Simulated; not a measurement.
SiC: a jump of Mg

The calculation used DFT PBE, scalar-relativistic, plane waves, PAW. Run with 420 eV cutoff, 2×2×2 k-mesh, shifted by half a step, Gaussian smearing of 0.02 eV, no spin polarisation.

In a supercell of 32 host sites with charge +2, interstitial Mg hops to an equivalent place, moving 3.10 Å between the relaxed ends. Climbing-image nudged elastic band at fixed cell with images 0 (start) to 6 (end), the path measured over all atoms, converged to 0.05 eV/Å; the order of the saddle wasn't checked, and the small cell leaves errors of about a tenth of an eV.

Start:

```
CELL_PARAMETERS angstrom
4.37973 4.37973 4.37973
-4.37973 4.37973 -4.37973
-4.37973 -4.37973 4.37973
ATOMIC_POSITIONS crystal
Si 0.25408 0.00000 0.00000
Si 0.25000 0.75000 0.25000
Si 0.48091 0.73091 0.00000
Si 0.24591 0.49591 0.49591
Si 0.50000 0.50000 0.25000
Si 0.75000 0.50408 0.00000
Si 0.25000 0.25000 0.75000
Si 0.50000 0.25000 0.50000
Si 0.74999 0.26909 0.26909
Si 0.01909 0.26909 0.99999
Si 0.48091 0.00000 0.73091
Si 0.75000 0.00000 0.50408
Si 0.01909 0.99999 0.26909
Si 0.75000 0.73091 0.73091
Si 0.00000 0.75000 0.50000
Si 0.00000 0.50000 0.75000
C 0.49642 0.25175 0.25175
C 0.49825 0.00000 0.49467
C 0.74999 0.00000 0.25719
C 0.49280 0.74280 0.74280
C 0.75000 0.74825 0.49467
C 0.00175 0.74642 0.25175
C 0.49825 0.49467 0.00000
C 0.75000 0.49467 0.74825
C 0.00357 0.50533 0.50533
C 0.25532 0.50532 0.25357
C 0.74999 0.25719 0.99999
C 0.00175 0.25175 0.74642
C 0.25533 0.25358 0.50533
C 0.00720 0.00000 0.99999
C 0.24467 0.00000 0.74825
C 0.24467 0.74825 0.00000
Mg 0.75000 0.00000 0.00000
```

Atom 33 jumps to (3.285, 5.475, 5.475) Å.

Problem. Give the energy along the band and the structure at its top.

Solution.
```csv
image,path (Å),E − E(0) (eV),Mg x (Å),Mg y (Å),Mg z (Å),force on Mg (eV/Å)
0,0.00,0.000,3.285,3.285,3.285,0.00
1,0.76,1.893,2.921,3.655,3.655,2.94
2,1.52,2.232,2.500,4.077,4.077,1.69
3,2.28,1.514,2.271,4.475,4.475,1.02
4,3.04,2.581,2.690,4.859,4.859,0.00
5,3.63,1.326,3.014,5.194,5.194,3.29
6,4.23,0.000,3.285,5.475,5.475,0.00
```

Barrier 2.58 eV. Image 4:
```
CELL_PARAMETERS angstrom
4.37973 4.37973 4.37973
-4.37973 4.37973 -4.37973
-4.37973 -4.37973 4.37973
ATOMIC_POSITIONS crystal
Si 0.24997 0.99449 0.99449
Si 0.25292 0.75194 0.24744
Si 0.49947 0.74854 0.00324
Si 0.27319 0.54482 0.54482
Si 0.50295 0.50046 0.24747
Si 0.74372 0.49173 0.99281
Si 0.25292 0.24744 0.75194
Si 0.50295 0.24747 0.50046
Si 0.74557 0.24742 0.24742
Si 0.97622 0.24758 0.95036
Si 0.49947 0.00324 0.74854
Si 0.74372 0.99281 0.49173
Si 0.97622 0.95036 0.24758
Si 0.74849 0.74305 0.74305
Si 0.99835 0.74642 0.50214
Si 0.99835 0.50214 0.74642
C 0.49701 0.24747 0.24747
C 0.49965 0.99805 0.49816
C 0.74890 0.99569 0.24747
C 0.51853 0.76920 0.76920
C 0.74904 0.74759 0.49688
C 0.99673 0.72573 0.24746
C 0.49965 0.49816 0.99805
C 0.74904 0.49688 0.74759
C 0.00056 0.49923 0.49923
C 0.25654 0.51028 0.24722
C 0.74890 0.24747 0.99569
C 0.99673 0.24746 0.72573
C 0.25654 0.24722 0.51028
C 0.99381 0.98465 0.98465
C 0.24895 0.99672 0.74736
C 0.24895 0.74736 0.99672
Mg 0.10933 0.24759 0.24759
```

Cost: 1 run of about 12 core-minutes, on Intel Xeon Platinum 8488C (Sapphire Rapids) (shared hosts).